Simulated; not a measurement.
A crystal relaxed with r2SCAN has space group Imm2 (No. 44) and a = 5.047 Å, b = 18.715 Å, c = 5.022 Å.

```tsv
atom	site	x	y	z
Xx	4d	0.0000	0.6107	0.5212
Xx	4d	0.5000	0.6104	0.0317
Tl	4d	0.5000	0.7525	0.5230
C	2a	0.0000	0.0000	0.9890
O	4d	0.5000	0.6409	0.5275
O	4d	0.0000	0.7499	0.5223
O	4d	0.0000	0.6345	0.0211
O	4c	0.2194	0.0000	0.8578
O	2a	0.0000	0.0000	0.2447
```

r2SCAN gives an indirect gap of 1.75 eV, from R to Γ; the least direct gap is 2.64 eV at Γ. HSE06 gives an indirect gap of 2.51 eV, from R to Γ; the least direct gap is 3.58 eV at Γ. PBE gives an indirect gap of 1.46 eV, from R to Γ; the least direct gap is 2.25 eV at Γ. Meshes: r2SCAN 8×8×8, HSE06 4×4×4, PBE 8×8×8.

Task: Which element is Xx?
A. Sr
B. Ba
C. Mg
D. Ca

Result: A. Xx is Sr: Sr4Tl2CO9 (Imm2) from a database of computed structures. Sr is surrounded by 7 O at 2.55–2.64 Å; Sr is surrounded by 8 O at 2.52–2.86 Å; Tl is surrounded by 6 O at 2.09–2.52 Å; C is surrounded by 3 O at 1.28–1.29 Å; O is surrounded by 1 Tl at 2.09 Å and 4 Sr at 2.55–2.60 Å; O is surrounded by 4 Tl at 2.51–2.52 Å and 2 Sr at 2.60–2.62 Å; O is surrounded by 1 Tl at 2.11 Å and 4 Sr at 2.55–2.56 Å; O is surrounded by 1 C at 1.29 Å and 4 Sr at 2.64–2.86 Å (further sites aren't listed).

Spin-unpolarised throughout; all numbers are computed.

Spin-orbit coupling is left out; in compounds of Pb, Bi, Tl or Hg it can lower a gap by up to about 1 eV, split its edges or invert the bands.

Run times: 6 timed runs behind this (inputs of 16 atoms) took 26 s to 7.1 min of wall time each (median 2.4 min), on one NVIDIA H100 GPU, with 2 threads of AMD EPYC 7R13 (Zen 3). For example: r2SCAN single point, 26 s; PBE band structure, 58 s; r2SCAN relaxation, 2.6 min; HSE06 single point, 2.7 min; PBE relaxation, 7.1 min. Each time covers all that its run computed. The hosts were shared, and the program was a development build.
